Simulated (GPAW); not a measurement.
Runs of GPAW 26.7.0 on HfN. Symmetry: F-43m, No. 216, cubic system. Conventional cell: a = 4.910 Å, b = 4.910 Å, c = 4.910 Å, α = 90.00°, β = 90.00°, γ = 90.00°. Hf (site symmetry -43m) is surrounded by 4 N at 2.13 Å. N (site symmetry -43m) is surrounded by 4 Hf at 2.13 Å. The cell comes from a database or a generator and needn't be the stable form of this composition.

```tsv
task	level	potentials or basis	cell	k mesh	cutoff (eV)	maxiter	band path	band points	optimizer	fmax	gap on the mesh (eV)	pressure (GPa)	V0 of scaled cells (Å³/atom)	relaxed volume (Å³/atom)	B0 (GPa)
band structure	PBEsol	PAW data sets generated in the run's folder for this functional, pw	as given	9 × 9 × 9	800	150	GXWKGLUWLK,UX	60	-	-	-	-4.2	-	-	-
relaxation of cell and atoms	PBEsol+D3(BJ)+ATM	PAW data sets generated in the run's folder for this functional, pw	relaxed	9 × 9 × 9	800	150	-	-	BFGS	0.02 eV/Å	none	0.2	-	14.26	-
equation of state	LDA	the program's PAW data sets (release 1.2.1) made for this functional, pw	as given	9 × 9 × 9	800	150	-	-	-	-	-	-	14.11	-	(a)
relaxation of cell and atoms	PBEsol+D4	PAW data sets generated in the run's folder for this functional, pw	relaxed	9 × 9 × 9	800	150	-	-	BFGS	0.02 eV/Å	none	0.1	-	14.34	-
single point	r2SCAN	GPAW PAW data sets (gpaw-data 1.2.1), pw	as given	8 × 8 × 8	600	120	-	-	-	-	none	-6.1	-	-	-
equation of state	PBEsol	PAW data sets generated in the run's folder for this functional, pw	as given	9 × 9 × 9	800	150	-	-	-	-	-	-	14.51	-	204
relaxation of cell and atoms	PBEsol+D3(BJ)	PAW data sets generated in the run's folder for this functional, pw	relaxed	9 × 9 × 9	800	150	-	-	BFGS	0.02 eV/Å	none	0.2	-	(c)	-
relaxation of cell and atoms	PBEsol	PAW data sets generated in the run's folder for this functional, pw	relaxed	9 × 9 × 9	800	150	-	-	BFGS	0.02 eV/Å	none	0.1	-	(b)	-
```

Alike in all rows: no spin polarisation; smearing fermi-dirac 0.05 eV.

Task: Fill in the values left out.

Result: (a) 218; (b) 14.48; (c) 14.23.

Caveats: the real-space grid changes only in steps as the cell moves (some runs); pairwise dispersion overbinds metals, which lowers pressure and volume (some runs); the cutoff is short for stress and forces, so pressures can be off by a GPa or more (some runs); the PAW data sets were made with another functional, which shifts forces and pressure a little (some runs).

A k mesh can miss the band edges, and the runs leave out spin-orbit coupling on Hf.

A gap of «none» marks a metal or a gap under the smearing width.

Not every run made on this cell is shown here.

Cost: 8 timed runs behind this (inputs of 2 atoms) needed 24 s to 2.3 min of wall time each (median 36 s), on one thread of various AMD EPYC and Arm Neoverse processors. Of these: r2SCAN single point, 24 s; PBEsol cell relaxation, 27 s; PBEsol+D3(BJ) cell relaxation, 30 s; PBEsol+D4 cell relaxation, 59 s; LDA equation of state, 2.1 min; PBEsol equation of state, 2.3 min. The times give a sense of scale, and aren't a controlled comparison. The hosts were shared with other jobs, which can slow a run.
